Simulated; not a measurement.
The system is Mo2N.

```
Mo N
1.0
     1.44078    0.83184    5.00210
    -1.44078    0.83184    5.00210
     0.00000   -1.66367    5.00210
Mo N
2 1
Direct
  0.75711 0.75711 0.75711
  0.24289 0.24289 0.24289
  0.00000 0.00000 0.00000
```

The cell comes from a database or a generator and needn't be the stable form of this composition.

```yaml
Program: an electronic-structure code
Task: single point
Functional: PBEsol
Potentials_or_basis: built-in PAW
Cutoff: "420 eV (not typed: the program's choice for these potentials)"
k_mesh: 11 × 11 × 11
Occupations: fermi-dirac, width 0.05 eV
Spin: no spin polarisation
```

On this cell: pressure -7.0 GPa; largest force 0.276 eV/Å; band gap on the k mesh none (metal or under the smearing width).

The same run follows on a disturbed copy (atoms moved at random, drawn with an rms of 0.05 Å):

```
Mo N
1.0
     1.44078    0.83184    5.00210
    -1.44078    0.83184    5.00210
     0.00000   -1.66367    5.00210
Mo N
2 1
Direct
  0.75799 0.75760 0.75406
  0.23662 0.23205 0.26115
  0.01008 0.98800 0.00555
```

**Question.** What does the disturbed cell give?

**Answer.** The energy (extrapolated to zero smearing) moves by +2.6 meV/atom; pressure -6.5 GPa; largest force 0.388 eV/Å; band gap on the k mesh none (metal or under the smearing width).

Forces in eV/Å, atoms in the order of the input:
```
Mo   0.118 -0.128  0.129
Mo   0.058  0.175  0.214
N   -0.176 -0.047 -0.342
```

Stress tensor (GPa, compression positive):
```
-6.06  0.24  0.30
 0.24 -4.11 -1.21
 0.30 -1.21 -9.31
```

Caveats: the PAW data sets come from PBE, with cores solved anew for the run's functional, which leaves a small shift of forces and pressure.

Of two timed runs behind this (PBEsol single point; inputs of 3 atoms), the shorter needed 5 s of wall time and the longer 23 s, on one thread of Intel Xeon at 2.3 GHz. Launch command: `dft run input.yaml --threads 1 --pin off --max-ram 3584MiB --backend cpu --events-out ev --progress --plain --runs-dir out`. The hosts were shared, and the program was a development build.
